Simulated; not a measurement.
## KBa2P5O15, one structure, two calculations

Cell: a COD entry, ions relaxed with PBE at fixed cell.

Space group Pc (No. 7); a = 8.6460, b = 7.3290, c = 13.7294 Å, β = 128.37°.

| site | Wyckoff | site symmetry | x | y | z |
| --- | --- | --- | --- | --- | --- |
| K | 2a | 1 | 0.0616 | 0.3590 | 0.1213 |
| Ba3 | 2a | 1 | 0.6572 | 0.8710 | 0.9110 |
| Ba5 | 2a | 1 | 0.2459 | 0.8356 | 0.0004 |
| P7 | 2a | 1 | 0.1574 | 0.9041 | 0.2263 |
| P9 | 2a | 1 | 0.8248 | 0.8476 | 0.2392 |
| P11 | 2a | 1 | 0.4481 | 0.3386 | 0.1034 |
| P13 | 2a | 1 | 0.8710 | 0.4530 | 0.3082 |
| P15 | 2a | 1 | 0.4831 | 0.6547 | 0.4020 |
| O17 | 2a | 1 | 0.6651 | 0.7657 | 0.4545 |
| O19 | 2a | 1 | 0.8813 | 0.3765 | 0.4139 |
| O21 | 2a | 1 | 0.4827 | 0.4524 | 0.3897 |
| O23 | 2a | 1 | 0.3883 | 0.7154 | 0.4696 |
| O25 | 2a | 1 | 0.3063 | 0.7376 | 0.2615 |
| O27 | 2a | 1 | 0.0564 | 0.9525 | 0.0928 |
| O29 | 2a | 1 | 0.0011 | 0.7991 | 0.2326 |
| O31 | 2a | 1 | 0.6370 | 0.8509 | 0.1075 |
| O33 | 2a | 1 | 0.8330 | 0.6691 | 0.3106 |
| O35 | 2a | 1 | 0.0395 | 0.4158 | 0.3069 |
| O37 | 2a | 1 | 0.4258 | 0.1678 | 0.1552 |
| O39 | 2a | 1 | 0.8795 | 0.0053 | 0.3242 |
| O41 | 2a | 1 | 0.6769 | 0.3877 | 0.1741 |
| O43 | 2a | 1 | 0.2631 | 0.0552 | 0.3203 |
| O45 | 2a | 1 | 0.3376 | 0.5037 | 0.0939 |

One atom of each set is listed.

First run. The numbers come from a DFT calculation (PBE, plane waves and PAW, scalar-relativistic, 420 eV cutoff, Γ-centred 4×4×3 k-points, Fermi–Dirac smearing 0.02 eV).

| site | V_zz (10²¹ V/m²) | η |
| --- | --- | --- |
| K | 1.47 | 0.60 |
| Ba3 | 10.04 | 0.41 |
| Ba5 | -3.84 | 0.94 |
| P7 | -6.65 | 0.56 |
| P9 | -7.67 | 0.62 |
| P11 | -6.99 | 0.61 |
| P13 | -7.39 | 0.60 |
| P15 | -8.46 | 0.48 |
| O19 | 8.33 | 0.14 |
| O21 | 8.59 | 0.22 |
| O23 | 13.72 | 0.56 |
| O25 | 12.81 | 0.50 |
| O33 | 13.43 | 0.36 |
| O35 | 8.00 | 0.17 |

Second run. The same atoms and settings, except that the functional is r2SCAN and the cutoff is 500 eV.

(1) Given the first result, estimate the second.

Results:

(1) 

```csv
site,V_zz,η,change of V_zz
K,1.54,0.62,+0.07
Ba3,10.59,0.38,+0.55
Ba5,-4.15,0.86,-0.31
P7,-6.95,0.57,-0.30
P9,-8.03,0.62,-0.36
P11,-7.31,0.63,-0.32
P13,-7.76,0.61,-0.37
P15,-8.91,0.50,-0.45
O19,8.53,0.15,+0.20
O21,8.66,0.24,+0.07
O23,13.95,0.56,+0.23
O25,13.04,0.50,+0.23
O33,13.64,0.36,+0.21
O35,8.19,0.16,+0.19
```

The largest change of V_zz is on Ba3, from 10.04 to 10.59. In per cent, |V_zz| changes by +5 on K, +5 to +8 on Ba, +5 on P, +1 to +2 on O (all sites that start above 0.5). The table leaves out 9 of the 23 sites, with |V_zz| up to 14.11; their tensors move by 0.22 at most along any direction. The statements above cover all sites.

Without spin–orbit coupling (the program notes it for Ba) the gradients can shift by some per cent, and by up to a factor of two, as the program warns.
For the second run: The largest force is 0.8 eV/Å, so the atoms aren't at the calculated equilibrium and relaxing them would move these values.

Of two timed runs behind this (inputs of 46 atoms), the shorter took 5.5 min of wall time and the longer 13 min, on 4 threads of Arm Neoverse V1. Launch command: `dft run input.yaml --threads 4 --pin off --max-ram 8192MiB --backend cpu --events-out ev --progress --plain --runs-dir out`. The hosts were shared, so the times are rough. The program was a development build.
